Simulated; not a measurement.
A 4-atom cell of HgBr started from a crystallographic database, relaxed with r2SCAN+rVV10 in a PAW code. The symmetry is I4/mmm (No. 139, tetragonal); conventional cell a = 4.606 Å, c = 11.261 Å, 29.86 Å³ an atom. Around Hg lie 1 Hg at 2.58 Å and 1 Br at 2.58 Å; around Br lie 1 Hg at 2.58 Å.

The axes x, y and z are those of this cell:
```yaml
crystal:
  lattice:
    - [-2.30287, 2.30287, 5.63045]
    - [2.30287, -2.30287, 5.63045]
    - [2.30287, 2.30287, -5.63045]
  atoms:
    - { symbol: Hg, position: [0.11446, 0.11446, 0.00000] }
    - { symbol: Hg, position: [0.88554, 0.88554, 0.00000] }
    - { symbol: Br, position: [0.34400, 0.34400, 0.00000] }
    - { symbol: Br, position: [0.65600, 0.65600, 0.00000] }
```

Unstrained: PBE gives an indirect gap of 1.839 eV, from Γ–S₀ (0.72 of the way from Γ) to Γ–M (0.62 of the way from Γ); the least direct gap is 2.575 eV at Γ–M (0.70 of the way from Γ). With r2SCAN the valence top lies at Γ–S₀ (0.72 of the way from Γ) and the conduction bottom at Γ–M (0.62 of the way from Γ), 2.183 eV higher; the smallest vertical gap, at Γ–M (0.70 of the way from Γ), is 2.909 eV. The HSE06 gap is indirect, 2.733 eV (Γ–S₀ (0.72 of the way from Γ) to Γ–M (0.62 of the way from Γ)), below the direct gap of 3.414 eV at Γ–M (0.70 of the way from Γ). Meshes: PBE 8×8×8, r2SCAN 8×8×8, HSE06 6×6×6. Strains are changes of length per length, and xy shears are angles. After each strain the atoms were relaxed again with r2SCAN+rVV10 in this cell and within any symmetry left, so distortions that break it or need a larger cell weren't tested; points keep the names that they have in the unstrained zone. Calculated for a static, non-magnetic cell.

Problem. Estimate what uniaxial +5.91 % along y, other directions held does to the gap.

Solution. PBE: the gap goes from 1.839 to 2.077 eV (+0.238 eV); the edges go from Γ–S₀ (0.72) → Γ–M (0.62) to (0.115, -0.307, 0.307) → Γ–M (0.61). r2SCAN: the gap goes from 2.183 to 2.430 eV (+0.247 eV); the edges go from Γ–S₀ (0.72) → Γ–M (0.62) to (0.115, -0.307, 0.307) → Γ–M (0.61). HSE06: the gap goes from 2.733 to 3.011 eV (+0.278 eV); the edges go from Γ–S₀ (0.72) → Γ–M (0.62) to (0.115, -0.307, 0.307) → Γ–M (0.61).

Problem. Estimate what isotropic -4.22 % on every length does to the gap.

Solution. PBE: the gap goes from 1.839 to 1.418 eV (-0.421 eV); the edges go from Γ–S₀ (0.72) → Γ–M (0.62) to (0.161, -0.276, 0.276) → Γ–M (0.59). r2SCAN: the gap goes from 2.183 to 1.762 eV (-0.421 eV); the edges go from Γ–S₀ (0.72) → Γ–M (0.62) to (0.161, -0.276, 0.276) → Γ–M (0.59). HSE06: the gap goes from 2.733 to 2.252 eV (-0.481 eV); the edges go from Γ–S₀ (0.72) → Γ–M (0.62) to (0.161, -0.276, 0.276) → Γ–M (0.59).

Problem. Apply biaxial -5.46 % in x and y, z held. How far does the gap move, against the unstrained cell?

Solution. PBE: the gap goes from 1.839 to 1.232 eV (-0.607 eV); the edges go from Γ–S₀ (0.72) → Γ–M (0.62) to Γ–S₀ (0.71) → Γ–M (0.65). r2SCAN: the gap goes from 2.183 to 1.559 eV (-0.624 eV); the edges go from Γ–S₀ (0.72) → Γ–M (0.62) to Γ–S₀ (0.71) → Γ–M (0.65). HSE06: the gap goes from 2.733 to 2.044 eV (-0.689 eV); the edges go from Γ–S₀ (0.72) → Γ–M (0.62) to Γ–S₀ (0.71) → Γ–M (0.65).

Problem. Apply xy shear, engineering strain (angle) +4.03 %. How far does the gap move, against the unstrained cell?

Solution. PBE: the gap goes from 1.839 to 1.811 eV (-0.028 eV); the edges go from Γ–S₀ (0.72) → Γ–M (0.62) to (0.208, -0.211, 0.214) → Γ–M (0.62). r2SCAN: the gap goes from 2.183 to 2.154 eV (-0.029 eV); the edges go from Γ–S₀ (0.72) → Γ–M (0.62) to (0.208, -0.211, 0.214) → Γ–M (0.62). HSE06: the gap goes from 2.733 to 2.704 eV (-0.029 eV); the edges go from Γ–S₀ (0.72) → Γ–M (0.62) to (0.208, -0.211, 0.214) → Γ–M (0.62).

Spin-orbit coupling is left out; in compounds of Pb, Bi, Tl or Hg it can lower a gap by up to about 1 eV, split its edges or invert the bands.

Where an edge lies off the special points, it is a point of the mesh or the k point where a search put PBE's edge or least direct gap, reused for the other functionals, whose own edges may lie a little apart.

Coordinates of k points refer to the reciprocal vectors of the primitive cell of the runs.

Wall times with 4 atoms in the input: PBE single point (5 runs), 3.2 to 6.1 s each; r2SCAN single point (5 runs), 6.9 to 13 s each; HSE06 single point (5 runs), 2.8 to 4.3 min each. They ran on 4 threads of Arm Neoverse V2. Launch command: `dft run input.yaml --threads 4 --pin off --max-ram 4608MiB --backend cpu --events-out ev --progress --plain --runs-dir out`. Each time covers all that its run computed. The hosts were shared, and the program was a development build.
